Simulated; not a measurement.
Geometry optimisation: input, command and trajectory.

```yaml
crystal:
  lattice:
    - [4.1443901045, 0.0, 0.0]
    - [-2.0721950523, 3.5891471137, 0.0]
    - [0.0, 0.0, 5.4659692502]
  atoms:
    - { symbol: Mg, position: [0.3333333333, 0.6666666667, 0.25] }
    - { symbol: Mg, position: [0.6666666667, 0.3333333333, 0.75] }
    - { symbol: Pt, position: [0.0, 0.0, 0.0] }
    - { symbol: Pt, position: [0.0, 0.0, 0.5] }
basis:
  ecutwfc: 420
kpoints:
  mp_grid: { grid: [12, 12, 8] }
hamiltonian:
  xc: pbesol
scf:
  occupations: { method: gaussian, width: 0.1 }
output:
  forces: true
  stress: true
  eigenvalues: true
relax:
  adjacent_minimum: "off"
  f_tol: 0.01
  max_steps: 60
  cell: { stress_tol: 0.1 }
```

```bash
dft run input.yaml --threads 1 --pin off --max-ram 2560MiB --backend cpu --events-out ev --progress --plain --runs-dir out
```

The calculation used an electronic-structure code, DFT PBEsol, scalar-relativistic, plane waves, PAW.

Of 5 frames 5 are shown, positions in Å and forces in eV/Å; the SCF threshold varies from step to step. Steps run on the plane waves of an earlier cell, with a Pulay correction in the pressure. The basis is chosen afresh for the last frame, the zero of the energies, and at times for earlier ones too; energy and pressure can step there, also at an unchanged geometry. Where two frames share a geometry here, they differ by under 2 meV/atom and 0.3 GPa.

```xyz
4
Lattice="4.1444 0.0000 0.0000 -2.0722 3.5891 0.0000 0.0000 0.0000 5.4660" Properties=species:S:1:pos:R:3:forces:R:3 pbc="T T T" step=1 free_energy_over_end_meV_per_atom=38.16 pressure_GPa=-7.05
Mg    0.0000    2.3928    1.3665    0.0000    0.0000    0.0000
Mg    2.0722    1.1964    4.0995    0.0000    0.0000    0.0000
Pt    0.0000    0.0000    0.0000    0.0000    0.0000    0.0000
Pt    0.0000    0.0000    2.7330    0.0000    0.0000    0.0000
4
Lattice="4.0215 0.0000 0.0000 -2.0108 3.4827 0.0000 0.0000 0.0000 5.1991" Properties=species:S:1:pos:R:3:forces:R:3 pbc="T T T" step=2 free_energy_over_end_meV_per_atom=10.65 pressure_GPa=4.01
Mg    0.0000    2.3218    1.2998    0.0000    0.0000    0.0000
Mg    2.0108    1.1609    3.8993    0.0000    0.0000    0.0000
Pt    0.0000    0.0000    0.0000    0.0000    0.0000    0.0000
Pt    0.0000    0.0000    2.5995    0.0000    0.0000    0.0000
4
Lattice="4.0392 0.0000 0.0000 -2.0196 3.4980 0.0000 0.0000 0.0000 5.3346" Properties=species:S:1:pos:R:3:forces:R:3 pbc="T T T" step=3 free_energy_over_end_meV_per_atom=0.08 pressure_GPa=-0.70
Mg    0.0000    2.3320    1.3336    0.0000    0.0000    0.0000
Mg    2.0196    1.1660    4.0009    0.0000    0.0000    0.0000
Pt    0.0000    0.0000    0.0000    0.0000    0.0000    0.0000
Pt    0.0000    0.0000    2.6673    0.0000    0.0000    0.0000
4
Lattice="4.0248 0.0000 0.0000 -2.0124 3.4856 0.0000 0.0000 0.0000 5.3332" Properties=species:S:1:pos:R:3:forces:R:3 pbc="T T T" step=4 free_energy_over_end_meV_per_atom=-0.29 pressure_GPa=-0.07
Mg    0.0000    2.3237    1.3333    0.0000    0.0000    0.0000
Mg    2.0124    1.1619    3.9999    0.0000    0.0000    0.0000
Pt    0.0000    0.0000    0.0000    0.0000    0.0000    0.0000
Pt    0.0000    0.0000    2.6666    0.0000    0.0000    0.0000
4
Lattice="4.0248 0.0000 0.0000 -2.0124 3.4856 0.0000 0.0000 0.0000 5.3332" Properties=species:S:1:pos:R:3:forces:R:3 pbc="T T T" step=5 free_energy_over_end_meV_per_atom=0.00 pressure_GPa=-0.06
Mg    0.0000    2.3237    1.3333    0.0000    0.0000    0.0000
Mg    2.0124    1.1619    3.9999    0.0000    0.0000    0.0000
Pt    0.0000    0.0000    0.0000    0.0000    0.0000    0.0000
Pt    0.0000    0.0000    2.6666    0.0000    0.0000    0.0000
```

The run took 32 s on 1 thread of Oxide Virtual Turin-like Processor (Zen 5), on a shared host, peak memory 0.53 GiB.

Spin–orbit coupling is left out, which can shift energies with elements as heavy as these.